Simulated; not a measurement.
# ZrO2: the band gap up the ladder of functionals

An exercise on one series of results from a longer session: the logs are not shown, and one member is left open.

Program: an electronic-structure code. PAW datasets, plane waves. Calculated at 0 K for a non-magnetic cell.

## The cell

The cell was relaxed beforehand with r2SCAN.

The symmetry is Pca2_1 (No. 29, orthorhombic); conventional cell a = 5.287 Å, b = 5.073 Å, c = 5.098 Å, 11.39 Å³ an atom. Around Zr lie 7 O at 2.04–2.27 Å; around O lie 4 Zr at 2.13–2.27 Å; around O lie 3 Zr at 2.04–2.16 Å.

As a file:

```
CELL_PARAMETERS angstrom
5.28664 0.00000 0.00000
0.00000 5.07269 0.00000
0.00000 0.00000 5.09804
ATOMIC_POSITIONS crystal
Zr 0.03056 0.73353 0.74879
Zr 0.53056 0.26647 0.74879
Zr 0.96944 0.26647 0.24879
Zr 0.46944 0.73353 0.24879
O 0.22943 0.46363 0.50002
O 0.36589 0.93222 0.60719
O 0.86589 0.06778 0.60719
O 0.72943 0.53637 0.50002
O 0.13411 0.93222 0.10719
O 0.77057 0.53637 0.00002
O 0.63411 0.06778 0.10719
O 0.27057 0.46363 0.00002
```

Set-up of the first run:

input.yaml

```yaml
crystal:
  lattice:
    - [5.2866396954, 0.0, 0.0]
    - [0.0, 5.0726930689, 0.0]
    - [0.0, 0.0, 5.0980391022]
  atoms:
    - { symbol: Zr, position: [0.030564308, 0.733528463, 0.7487940004] }
    - { symbol: Zr, position: [0.530564308, 0.266471537, 0.7487940004] }
    - { symbol: Zr, position: [0.969435692, 0.266471537, 0.2487940004] }
    - { symbol: Zr, position: [0.469435692, 0.733528463, 0.2487940004] }
    - { symbol: O, position: [0.2294302861, 0.4636302841, 0.5000218919] }
    - { symbol: O, position: [0.3658887477, 0.9322155782, 0.6071850976] }
    - { symbol: O, position: [0.8658887477, 0.0677844218, 0.6071850976] }
    - { symbol: O, position: [0.7294302861, 0.5363697159, 0.5000218919] }
    - { symbol: O, position: [0.1341112523, 0.9322155782, 0.1071850976] }
    - { symbol: O, position: [0.7705697139, 0.5363697159, 2.18919e-05] }
    - { symbol: O, position: [0.6341112523, 0.0677844218, 0.1071850976] }
    - { symbol: O, position: [0.2705697139, 0.4636302841, 2.18919e-05] }
kpoints:
  mp_grid: { grid: [6, 6, 6] }
  band_path:
    path:
      - [[0.0, 0.0, 0.0], [0.5, 0.0, 0.0], [0.5, 0.5, 0.0], [0.0, 0.5, 0.0], [0.0, 0.0, 0.0], [0.0, 0.0, 0.5], [0.5, 0.0, 0.5], [0.5, 0.5, 0.5], [0.0, 0.5, 0.5], [0.0, 0.0, 0.5]]
      - [[0.5, 0.0, 0.0], [0.5, 0.0, 0.5]]
      - [[0.0, 0.5, 0.0], [0.0, 0.5, 0.5]]
      - [[0.5, 0.5, 0.0], [0.5, 0.5, 0.5]]
    npoints: 10
hamiltonian:
  xc: pbe
scf:
  occupations: { method: fermi_dirac, width: 0.02 }
  n_extra_bands: 7
output:
  forces: true
  stress: true
  eigenvalues: true
```

Steps of the session up to this table: PBE bands along the symmetry lines; r2SCAN; HSE06; Single point with PBE+SOC; Single point with PBE0.

One table of the session follows, with a row left open; its other results are not shown here.

```
  level  gap (eV)
    PBE      3.89
 r2SCAN      4.40
  HSE06      5.51
PBE+SOC      3.89
   PBE0         ?
```

Estimate the missing values for PBE0.

**Answer.** gap (eV): 6.28. In the column «gap (eV)» it is the highest.

Meshes: PBE 6×6×6, r2SCAN 6×6×6, HSE06 4×4×4, PBE+SOC 6×6×6, PBE0 4×4×4

The gap runs from 3.89 eV (PBE) to 6.28 eV (PBE0). PBE reaches 71 % of the HSE06 value, and r2SCAN 80 %. PBE0 lies 0.77 eV above HSE06, which differs from it by screening the long-range exchange.

To keep in mind: Warnings in the runs' records: stress scf threshold loose, stress exchange threshold loose.

Timing: 5 timed runs behind this (inputs of 12 atoms) took 14 s to 2.1 min of wall time each (median 20 s), on one NVIDIA H100 GPU, with 2 threads of AMD EPYC 7R13 (Zen 3). Of these: r2SCAN single point, 14 s; PBE band structure, 20 s; HSE06 single point, 1.7 min; PBE0 single point, 2.1 min. This isn't a like-for-like benchmark. The hosts were shared, and the program was a development build.
